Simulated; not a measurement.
Epitaxial strain in YTe: moduli and critical thickness

Level of theory: DFT PBE, scalar-relativistic, plane waves, PAW. (420 eV cutoff, 10×10×8 k-mesh, Gaussian smearing of 0.10 eV, no spin polarisation)

The relaxed crystal:

```
Y Te
1.0
     3.08400    3.08400    0.00000
    -3.08400    3.08400    0.00000
     0.00000    0.00000    6.16800
Y Te
2 2
Direct
  0.00000 0.00000 0.00000
  0.50000 0.50000 0.50000
  0.50000 0.50000 0.00000
  0.00000 0.00000 0.50000
```

The a-b plane is strained alike in both directions, as on a substrate, while c and the atoms relax within the symmetry that the strain leaves. Stress is positive in compression; energies are free energies at the smearing used, per atom. In a metal the modulus and the response of c depend on the k mesh and the smearing, and in simple metals such as Al they can be off by tens of per cent.

```csv
strain (%),c (Å),σ in plane (GPa),ΔE (meV/atom)
-4.5,6.2284,10.18,73.55
-3.0,6.2114,6.10,30.52
-1.5,6.1936,2.72,7.04
+0.0,6.1680,-0.02,0.00
+1.5,6.1516,-2.25,6.54
+3.0,6.1284,-4.03,24.25
```

Question: Get the biaxial modulus twice, from the stresses and from the energies of the innermost pair.

Answer: From stress: M = −Δσ/Δε = (2.72 − (-2.25)) / 0.030 = 166 GPa. Two in-plane directions each store σε/2, so the energy density is Mε²: M = (mean ΔE)/(V ε²) = 6.79 meV / (29.332 Å³ × 0.015²) × 0.16022 GPa Å³/meV = 165 GPa. The two agree.

Question: How well does Mε², with M from the stresses, predict the outermost points?

Answer: 61.4 meV predicted against 73.6 computed at -4.5 %; 27.3 meV predicted against 24.3 computed at +3.0 %. Compression costs more than stretching, the usual sign of bonds that stiffen as they shorten.

Question: How does c respond, and up to what thickness can a film with 1 % or 2 % misfit stay coherent on a thick substrate?

Answer: c answers with ε_c = −0.23 ε. In an isotropic solid that ratio is 2ν/(1 − ν), so ν = r/(2 + r) = 0.10. A film of thickness h stores Mε²h per area, 16.6 mJ/m² per nm at 1 %. The Matthews–Blakeslee balance for pure edge misfit dislocations, h = b/(8πf(1 + ν)) × (ln(h/b) + 1), with b taken as the in-plane vector a = 4.36 Å, solved by iteration, gives 5.6 nm at f = 1 % and 2.0 nm at 2 %. This is an isotropic estimate in which the moduli cancel; the real Burgers vector, glide system, anisotropy and slow kinetics can shift it by a factor of a few, mostly upward.

Wall times with 4 atoms in the input, where recorded: PBE single point, 31 s; PBE cell relaxation (5 runs), 2.7 to 3.7 min each. They ran on one thread (processor not recorded). This isn't a like-for-like benchmark. The program was a development build.
